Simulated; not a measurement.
A run of the program is set up as follows.

The input input.yaml:

```yaml
crystal:
  lattice:
    - [4.155481, 0.0, 0.0]
    - [0.0, 4.155481, 0.0]
    - [0.0, 0.0, 4.155481]
  atoms:
    - { symbol: Pb, position: [0.0, 0.0, 0.0] }
    - { symbol: Hf, position: [0.5, 0.5, 0.5] }
    - { symbol: O, position: [0.5, 0.5, 0.0] }
    - { symbol: O, position: [0.5, 0.0, 0.5] }
    - { symbol: O, position: [0.0, 0.5, 0.5] }
hamiltonian:
  xc: pbesol
  pseudopotentials: { kind: paw }
kpoints:
  mp_grid: { grid: [7, 7, 7] }
scf:
  occupations: { method: fermi_dirac, width: 0.05 }
output:
  forces: true
  stress: true
  eigenvalues: true
  write_density: true
  write_potential: true
  elf: true
  volumetric_format: npy
relax:
  f_tol: 0.01
  max_steps: 40
  cell: { stress_tol: 0.05, p_target: 30.0 }
```

Potentials or basis: built-in PAW.

Run with:

```sh
$ dft run input.yaml --threads 2 --pin off --max-ram 5632MiB --backend cpu --events-out ev --progress --plain --runs-dir out
```

**Question.** Estimate the relaxed cell.

**Answer.** a = 3.946 Å, b = 3.946 Å, c = 3.946 Å, α = 90.00°, β = 90.00°, γ = 90.00°.

**Question.** What does it give for the relaxed volume?

**Answer.** 12.29 Å³/atom.

Step by step:
| step | energy change (eV) | largest force (eV/Å) | volume (Å³) |
| --- | --- | --- | --- |
| 1 | 0.0000 | 0.0000 | 71.76 |
| 2 | 0.6007 | 0.0000 | 61.77 |
| 3 | 0.6445 | 0.0000 | 61.52 |
| 4 | 0.6362 | 0.0000 | 61.57 |
| 5 | 0.6538 | 0.0000 | 61.57 |
| 6 | 0.6766 | 0.0000 | 61.44 |
| 7 | 0.6772 | 0.0000 | 61.44 |

Caveat: odd divisions of the mesh miss points on the zone boundary, where band edges often lie, so the gap on the mesh can be too wide; the plane-wave basis is chosen anew once the cell has moved, so the energies of steps on either side of that aren't comparable; the pressure holds a Pulay correction of +0.6 GPa for the finite cutoff; spin-orbit coupling is left out, which as a rule narrows the gap of such compounds by several tenths of an eV; the PAW data sets come from PBE, with cores solved anew for the run's functional, which leaves a small shift of forces and pressure.

The PBEsol cell relaxation behind this (5 atoms in its input) took 17 s of wall time on 2 threads of Arm Neoverse V1, with a peak memory of 0.4 GiB. The host was shared with other jobs. The program was a development build.
